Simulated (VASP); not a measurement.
# Band structure: compounds in the zincblende structure

TB-mBJ, VASP 6.6.1. Cutoff, mesh and other numerical settings are chosen for each system.

| System | k mesh | Smallest gap over path and mesh (eV) |
|---|---|---|
| MgS | 9 × 9 × 9 | 5.042 |
| CdS | 8 × 8 × 8 | 2.641 |
| BAs | 10 × 10 × 10 | 1.755 |
| AlAs | 11 × 11 × 11 | 2.162 |
| BeSe | 12 × 12 × 12 | 3.495 |
| ZnSe | 9 × 9 × 9 | 2.761 |
| CdSe | 8 × 8 × 8 | 1.891 |
| BeTe | 9 × 9 × 9 | 2.533 |

Limits: Spin-orbit coupling is left out, which matters most with heavy elements.

## Input for BAs

INCAR.step1:
```
ISMEAR = 0
SIGMA = 0.03
LWAVE = T
LCHARG = F
NBANDS = 26
PREC = Accurate
LASPH = T
LREAL = F
ALGO = Normal
EDIFF = 1E-7
NELM = 120
GGA_COMPAT = F
ENCUT = 510
EFERMI = MIDGAP
GGA = PE
```

INCAR.step2, as INCAR.step1 but for:
```
- LWAVE = T
- GGA = PE
+ METAGGA = MBJ
+ LWAVE = F
+ LMIXTAU = T
+ ISTART = 1
```

KPOINTS:
```
Automatic mesh
0
Gamma
  10 10 10
  0 0 0
```

KPOINTS_OPT:
```
path GXWKGLUWLK,UX
32
line-mode
reciprocal
 0.0000000000  0.0000000000  0.0000000000  G
 0.5000000000  0.0000000000  0.5000000000  X

 0.5000000000  0.0000000000  0.5000000000  X
 0.5000000000  0.2500000000  0.7500000000  W

 0.5000000000  0.2500000000  0.7500000000  W
 0.3750000000  0.3750000000  0.7500000000  K

 0.3750000000  0.3750000000  0.7500000000  K
 0.0000000000  0.0000000000  0.0000000000  G

 0.0000000000  0.0000000000  0.0000000000  G
[... 6 lines left out ...]
 0.5000000000  0.2500000000  0.7500000000  W

 0.5000000000  0.2500000000  0.7500000000  W
 0.5000000000  0.5000000000  0.5000000000  L

 0.5000000000  0.5000000000  0.5000000000  L
 0.3750000000  0.3750000000  0.7500000000  K

 0.6250000000  0.2500000000  0.6250000000  U
 0.5000000000  0.0000000000  0.5000000000  X
```

POSCAR:
```
BAs
1.0
    0.0000000000      2.3885000000      2.3885000000
    2.3885000000      0.0000000000      2.3885000000
    2.3885000000      2.3885000000      0.0000000000
As B
1 1
Direct
    0.7500000000      0.7500000000      0.7500000000
    0.0000000000      0.0000000000      0.0000000000
```

Commands (each step's output is kept before the next begins):
```
cat potpaw_PBE.64/As/POTCAR potpaw_PBE.64/B/POTCAR > POTCAR
cp INCAR.step1 INCAR
mpirun -np 1 vasp_std > vasp.out
cp INCAR.step2 INCAR
mpirun -np 1 vasp_std > vasp.out
```

Time and hardware: 8 timed runs behind this (TB-mBJ band structure; inputs of 2 atoms) took 2.2 to 5.2 min of wall time each (median 4 min), on one MPI rank of various AMD EPYC and Intel Xeon processors. The hosts were shared with other jobs, which can slow a run.
